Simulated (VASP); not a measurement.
Runs of VASP 6.6.1 on DyN. Symmetry: Fm-3m, No. 225, cubic system. Conventional cell: a = 4.905 Å, b = 4.905 Å, c = 4.905 Å, α = 90.00°, β = 90.00°, γ = 90.00°. Dy (site symmetry m-3m) has 6 N at 2.45 Å as nearest neighbours. N (site symmetry m-3m) is surrounded by 6 Dy at 2.45 Å. 

| task | level | cell | cutoff (eV) | smearing | gap on the mesh (eV) | pressure (GPa) | moment (μB) | relaxed volume (Å³/atom) |
| --- | --- | --- | --- | --- | --- | --- | --- | --- |
| single point | PBE | as given | 520 | gaussian 0.028 eV | none | (a) | 5.02 | - |
| relaxation of cell and atoms | BLYP+D4 | relaxed | 600 | fermi-dirac 0.05 eV | none | 0.1 | 5.02 | 14.48 |
| relaxation of cell and atoms | BLYP+D3 | relaxed | 600 | fermi-dirac 0.05 eV | none | 0.0 | 5.02 | 14.32 |
| relaxation of cell and atoms | BLYP+D3(BJ) | relaxed | 600 | fermi-dirac 0.05 eV | none | 0.0 | 5.02 | 14.33 |

Alike in all rows: potentials or basis VASP PAW PBE potentials, release 64 (Dy, N); spin collinear, ferromagnetic start; k mesh 9 × 9 × 9.

Problem. Fill in the values left out.

Solution. (a) -1.3.

Caveats: the magnetic or orbital state may not be the lowest; spin-orbit coupling is left out, which moves the levels of the heavy elements; without U or exact exchange the f levels are misplaced, which can close gaps and shift moments and volumes; the PAW data sets were made with another functional, which shifts forces and pressure a little (some runs); pairwise dispersion overbinds metals, which lowers pressure and volume (some runs).

A k mesh can miss the band edges, and the runs leave out spin-orbit coupling on Dy.

A gap of «none» marks a metal or a gap under the smearing width.

Wall times with 2 atoms in the input: PBE single point, 5.6 min; BLYP+D3 cell relaxation, 14 min; BLYP+D4 cell relaxation, 14 min; BLYP+D3(BJ) cell relaxation, 18 min. They ran on one MPI rank of Intel Xeon Platinum 8375C (Ice Lake). Launch command: `mpirun -np 1 vasp_std > vasp.out`. The times give a sense of scale, and aren't a controlled comparison. The hosts were shared with other jobs.
